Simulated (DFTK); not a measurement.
# K2S under changes of volume

One of the cells (33.959 Å³/atom); the others are scaled copies at fixed shape and fractional positions:

```
K S
1.0
     0.00000    3.70694    3.70694
     3.70694    0.00000    3.70694
     3.70694    3.70694    0.00000
K S
2 1
Direct
  0.25000 0.25000 0.25000
  0.75000 0.75000 0.75000
  0.00000 0.00000 0.00000
```

The cell is a database's computed one.

```yaml
Program: DFTK 0.8.2
Functional: PBEsol
Potentials_or_basis: dojo.nc.sr.pbesol.v0_4_1.standard.upf (PBEsol)
Cutoff: 1007 eV
k_mesh: 6 × 6 × 6
Occupations: fermi-dirac, width 0.05 eV
Spin: no spin polarisation
```

```tsv
volume (Å³/atom)	energy over the lowest point (meV/atom)	pressure (GPa)	gap on the mesh (eV)
31.921	1.72	0.6	2.42
32.601	0.00	0.2	2.37
33.280	0.12	-0.2	2.32
33.959	?	?	?
34.638	5.12	-0.9	2.23
35.317	9.67	-1.2	2.18
35.997	15.40	-1.5	2.14
```

What does the run at 33.959 Å³/atom give?

Energy over the lowest point 1.89 meV/atom; pressure -0.6 GPa; gap on the mesh 2.27 eV.

Worked out: A Birch-Murnaghan fit of order 3 (a polynomial in V^(-2/3)) to the other rows has its minimum at 32.89 Å³/atom with B0 = V·E''(V) = 20 GPa and B' = 4.4. It gives 1.89 meV/atom at 33.959 Å³/atom, against the run's 1.89, and -dE/dV = -0.6 GPa, against -0.6. A straight line through the other rows of the gap, of slope -2.34 eV per unit of ln V, gives 2.27 eV, against the run's 2.27.

Energies are extrapolated to zero smearing.

A mesh can miss the band edges.

Cost: 7 timed runs behind this (PBEsol single point; inputs of 3 atoms) took 64 to 72 s of wall time each (median 67 s), on one thread of Intel Xeon 6975P-C (Granite Rapids). Launch command: `julia --threads=1 run.jl`. The hosts were shared, so the times are rough.
